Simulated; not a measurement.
## Two states of TiFe2O4

```
Ti Fe O
1.0
     0.00000    4.30820    4.30820
     4.30820    0.00000    4.30820
     4.30820    4.30820    0.00000
Ti Fe O
2 4 8
Direct
  0.12500 0.12500 0.12500
  0.87500 0.87500 0.87500
  0.50000 0.50000 0.50000
  0.00000 0.50000 0.50000
  0.50000 0.50000 0.00000
  0.50000 0.00000 0.50000
  0.26020 0.26020 0.26020
  0.28060 0.73980 0.73980
  0.26020 0.26020 0.71940
  0.73980 0.28060 0.73980
  0.71940 0.26020 0.26020
  0.73980 0.73980 0.73980
  0.26020 0.71940 0.26020
  0.73980 0.73980 0.28060
```

Method: PBE, with U = 7.66 eV and J = 0.59 eV on Fe d, U = 6.57 eV and J = 0.71 eV on Ti d (all-electron-ortho-atomic projectors); PAW, plane waves to 420 eV, 5×5×5 Γ-centred mesh, gaussian occupations (width 0.0131 eV), atoms fixed.

State A: Ti1 down, Ti2 down, Fe3 up, Fe4 up, Fe5 up, Fe6 up (collinear spin). State B: Ti1 up, Ti2 up, Fe3 up, Fe4 down, Fe5 down, Fe6 down (collinear spin).

Compare the two self-consistent states.

They are level within 1 meV an atom.

| state | free energy (meV/atom) | largest moment in a small sphere (μB) | net moment (μB/cell) | gap on mesh (eV) | pressure (GPa) | largest force (eV/Å) |
| --- | --- | --- | --- | --- | --- | --- |
| A | 0.6 | 4.03 | 16.00 | 1.28 | 6.7 | 1.94 |
| B | 0.0 | 4.03 | 8.00 | 1.35 | 6.7 | 2.11 |

Origin: a database entry at a rescaled volume. Caveats: forces this large suggest misplaced atoms in the database entry; atoms or cell far from equilibrium; gaps of Fe, Co and Ni magnets come out low on these datasets; an odd or shifted mesh can miss the band edges, so this level's true gap may be smaller.

Of two timed runs behind this (inputs of 14 atoms), the shorter needed 4.1 min of wall time and the longer 4.4 min, on 2 threads (processor not recorded). The program was a development build.
